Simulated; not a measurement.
LuAl3: the effect of functional

Crystal: LuAl3.

```
Lu Al
1.0
     4.16854    0.00000    0.00000
     0.00000    4.16854    0.00000
     0.00000    0.00000    4.16854
Lu Al
1 3
Cartesian
  0.0000 0.0000 0.0000
  2.0843 0.0000 2.0843
  2.0843 2.0843 0.0000
  0.0000 2.0843 2.0843
```

The cell comes from a database or a generator and needn't be the stable form of this composition.

Alike in all runs:

| Item | Value |
| --- | --- |
| Program | unnamed code |
| Task | band structure |
| Potentials or basis | all-electron LAPW, scalar-relativistic |
| Cutoff | 170 eV (chosen from the basis error) |
| Basis error allowed | 0.002 eV/atom |
| k mesh | 7 × 7 × 7 |
| Occupations | fermi-dirac, width 0.05 eV |
| Spin | no spin polarisation |

```tsv
functional	pressure (GPa)
PBEsol	-1.5
LDA	-4.1
r2SCAN	?
```

Q: What does the run with functional r2SCAN give?

A: Pressure -0.6 GPa.

Wall times with 4 atoms in the input: PBEsol band structure, 9.8 s; LDA band structure, 9.9 s; r2SCAN band structure, 13 s. They ran on 2 threads of Arm Neoverse V1. Each time covers all that its run computed. The hosts were shared, and the program was a development build.
